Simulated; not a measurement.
## GaHO2 under changes of volume

One of the cells (9.836 Å³/atom); the others are scaled copies at fixed shape and fractional positions:

```xyz
8
Lattice="3.1936 0.0000 0.0000 0.0000 4.6682 0.0000 0.0000 0.0000 5.2784" Properties=species:S:1:pos:R:3 pbc="T T T"
Ga    0.0000    3.6190    0.0066
Ga    1.5968    1.0492    2.6458
O     1.5968    0.0411    4.4880
O     0.0000    4.6271    1.8488
O     1.5968    2.3110    0.7551
O     0.0000    2.3572    3.3943
H     0.0000    3.2441    2.7382
H     1.5968    1.4241    0.0990
```

The cell comes from a database or a generator and needn't be the stable form of this composition.

| Quantity | Value |
| --- | --- |
| Program | unnamed code |
| Functional | exchange-only PBE |
| Potentials or basis | PseudoDojo standard (PBE files) |
| Cutoff | 1143 eV (not typed: the program's choice for these potentials) |
| k mesh | 9 × 6 × 6 |
| Occupations | fermi-dirac, width 0.1 eV |
| Spin | spin-orbit coupling, no magnetisation |

```tsv
volume (Å³/atom)	energy over the lowest point (meV/atom)	pressure (GPa)	gap on the mesh (eV)	largest force (eV/Å)
9.246	0.00	-3.2	1.85	1.231
9.443	5.51	-5.7	1.66	1.373
9.640	13.93	-8.0	1.48	1.506
9.836	24.95	-9.9	1.31	1.632
10.033	?	?	?	?
10.230	53.54	-13.2	1.00	1.861
10.427	70.62	-14.5	0.86	1.966
```

Task: What does the run at 10.033 Å³/atom give?

Result: Energy over the lowest point 38.24 meV/atom; pressure -11.7 GPa; gap on the mesh 1.15 eV; largest force 1.750 eV/Å.

Worked out: A Birch-Murnaghan fit of order 3 (a polynomial in V^(-2/3)) to the other rows has its minimum at 9.03 Å³/atom, just outside them, with B0 = V·E''(V) = 143 GPa and B' = 4.9 at fixed shape and positions, which overstates the stiffness. It gives 38.24 meV/atom at 10.033 Å³/atom, against the run's 38.24, and -dE/dV = -11.7 GPa, against -11.7. A parabola through the other rows of the gap, of slope -7.89 eV per unit of ln V there, gives 1.15 eV, against the run's 1.15.

Energies are extrapolated to zero smearing.

Caveats: the potentials were made for another functional, which shifts forces and pressure; odd divisions of the mesh miss points on the zone boundary, where band edges often lie, so the gap on the mesh can be too wide.

A mesh can miss the band edges.

Time and hardware: 7 timed runs behind this (inputs of 8 atoms) took 2 to 2.7 min of wall time each (median 2 min), on 4 threads of Arm Neoverse V1. Launch command: `dft run input.yaml --threads 4 --pin off --max-ram 10240MiB --backend cpu --events-out ev --progress --plain --runs-dir out`. The hosts were shared, so the times are rough. The program was a development build.
